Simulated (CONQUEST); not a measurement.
The system is Y2BiO2.

```
Bi Y O
1.0
     3.87122    0.00000    0.00000
     0.00000    3.87122    0.00000
     0.00000    0.00000   13.47262
Bi Y O
2 4 4
Cartesian
  0.0000 0.0000 0.0000
  1.9356 1.9356 6.7363
  0.0000 0.0000 4.4672
  1.9356 1.9356 11.2035
  0.0000 0.0000 9.0054
  1.9356 1.9356 2.2691
  0.0000 1.9356 10.1045
  1.9356 0.0000 3.3682
  0.0000 1.9356 3.3682
  1.9356 0.0000 10.1045
```

The cell comes from a database or a generator and needn't be the stable form of this composition.

- Program: CONQUEST 1.3
- Task: single point
- Functional: PBE
- Potentials or basis: PseudoDojo NC PBE, DZP, grid cutoff 150 Ha
- k mesh: 7 × 7 × 2
- Occupations: fermi-dirac, width 0.05 eV
- Spin: no spin polarisation

On this cell: pressure 3.1 GPa; largest force 0.415 eV/Å; band gap on the k mesh none (metal or under the smearing width).

The same run follows on a disturbed copy (atoms moved at random, drawn with an rms of 0.05 Å):

```
CELL_PARAMETERS angstrom
3.87122 0.00000 0.00000
0.00000 3.87122 0.00000
0.00000 0.00000 13.47262
ATOMIC_POSITIONS crystal
Bi 0.00441 0.00601 0.00201
Bi 0.50441 0.50601 0.50201
Y 0.49269 0.51553 0.83169
Y 0.99269 0.01553 0.33169
Y 0.49972 0.49961 0.17116
Y 0.99972 0.99961 0.67116
O 0.49305 0.99799 0.24576
O 0.99305 0.49799 0.74576
O 0.49521 0.00618 0.75010
O 0.99521 0.50618 0.25010
```

Question: What does the disturbed cell give?

Answer: The energy (extrapolated to zero smearing) moves by +13.4 meV/atom; pressure 4.0 GPa; largest force 1.229 eV/Å; band gap on the k mesh none (metal or under the smearing width).

Forces in eV/Å, atoms in the order of the input:
```
Bi  -0.049 -0.008 -0.192
Bi  -0.049 -0.008 -0.192
Y    0.060 -0.430  0.422
Y    0.060 -0.430  0.422
Y   -0.189  0.049 -1.213
Y   -0.189  0.049 -1.213
O    0.072  0.339  0.754
O    0.072  0.339  0.754
O    0.118  0.055  0.259
O    0.118  0.055  0.259
```

Stress tensor (GPa, compression positive):
```
 3.49 -0.01  0.39
-0.01  5.15 -0.82
 0.39 -0.82  3.37
```

Caveats: the box holds several primitive cells, so bands are folded and the points are those of the box's own zone; spin-orbit coupling is left out, which moves the levels of the heavy elements; the basis of atomic orbitals isn't converged, which shifts pressures, moduli and gaps.

Cost: of two timed runs behind this (PBE single point), the shorter took 8.2 min of wall time and the longer 9 min, on one thread of Intel Xeon Platinum 8488C (Sapphire Rapids). Launch command: `Conquest`. The hosts were shared with other jobs, which can slow a run.
